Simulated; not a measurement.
A 10-atom cell of SrHfO₃ (I4/mcm) from a materials database, relaxed with r2SCAN. The symmetry is I4/mcm (No. 140, tetragonal); a = 5.743 Å, c = 8.294 Å in the conventional setting, 13.68 Å³ an atom. Around Sr lie 8 O at 2.61–2.87 Å; around Hf lie 6 O at 2.07–2.08 Å; around O lie 2 Hf at 2.08 Å and 2 Sr at 2.61 Å; around O lie 2 Hf at 2.07 Å and 4 Sr at 2.87 Å.

```cif
data_structure
_symmetry_space_group_name_H-M 'I4/mcm'
_symmetry_Int_Tables_number 140
_cell_length_a 5.7426
_cell_length_b 5.7426
_cell_length_c 8.2942
_cell_angle_alpha 90.000
_cell_angle_beta 90.000
_cell_angle_gamma 90.000
_cell_volume 273.52
loop_
_atom_site_label
_atom_site_type_symbol
_atom_site_symmetry_multiplicity
_atom_site_Wyckoff_symbol
_atom_site_fract_x
_atom_site_fract_y
_atom_site_fract_z
_atom_site_occupancy
Sr1 Sr 4 b 0.50000 0.00000 0.25000 1
Hf1 Hf 4 c 0.50000 0.50000 0.00000 1
O1 O 8 h 0.19585 0.69585 0.00000 1
O2 O 4 a 0.50000 0.50000 0.25000 1
```

4 runs of the program on this cell differ in the functional (and in the settings that go with it). Levels are in eV from each run's valence top; v1 is the last filled band, c1 the first empty one.

Run A, mean stress +3.9 GPa (compression positive):
```
point     v4     v3     v2     v1    c1    c2
    Γ  -0.07  -0.07  -0.01  -0.01  4.17  4.17
    X  -0.69  -0.30  -0.24   0.00  4.55  6.17
    P  -0.53  -0.53  -0.40  -0.40  5.62  5.62
```

Run B, mean stress 0.0 GPa (compression positive):
```
point     v4     v3     v2     v1    c1    c2
    Γ  -0.06  -0.06  -0.03  -0.03  4.70  4.70
    X  -0.74  -0.33  -0.27   0.00  5.08  6.72
    P  -0.56  -0.56  -0.41  -0.41  6.15  6.15
```

Run C, mean stress +0.1 GPa (compression positive):
```
point     v4     v3     v2     v1    c1    c2
    Γ  -0.08  -0.08  -0.06  -0.06  5.72  5.72
    X  -0.85  -0.40  -0.33   0.00  6.14  7.88
    P  -0.65  -0.65  -0.44  -0.44  7.28  7.28
```

Run D, mean stress +0.1 GPa (compression positive):
```
point     v4     v3     v2     v1    c1    c2
    Γ  -0.06  -0.06  -0.06  -0.06  6.48  6.48
    X  -0.85  -0.40  -0.32   0.00  6.91  8.66
    P  -0.65  -0.65  -0.44  -0.44  8.06  8.06
```

Task: Match the runs to PBE, r2SCAN, HSE06, PBE0.

Result: A is PBE, B is r2SCAN, C is HSE06, D is PBE0. In order of the gap: PBE 4.17, r2SCAN 4.70, HSE06 5.72, PBE0 6.48 eV.

Calculated for a static, non-magnetic cell.

No spin-orbit coupling is included; it can move band edges with weight on the heavy atoms by tenths of an eV.

The program warns that its thresholds are loose for a hybrid's stress.

The meshes of the hybrids are coarse, so their gaps aren't converged to the digits shown.

Wall-clock times with 10 atoms in the input: PBE band structure, 19 s; r2SCAN single point, 24 s; PBE relaxation, 72 s; r2SCAN relaxation, 1.9 min; PBE0 single point, 5.9 min; HSE06 single point, 6.6 min. They ran on 4 threads of Intel Xeon at 2.5 GHz (Skylake/Cascade Lake). Launch command: `dft run input.yaml --threads 4 --pin off --max-ram 6451MiB --backend cpu --events-out ev --progress --plain --runs-dir out`. The times give a sense of scale, and aren't a controlled comparison. The hosts were shared, so the times are rough. The program was a development build.
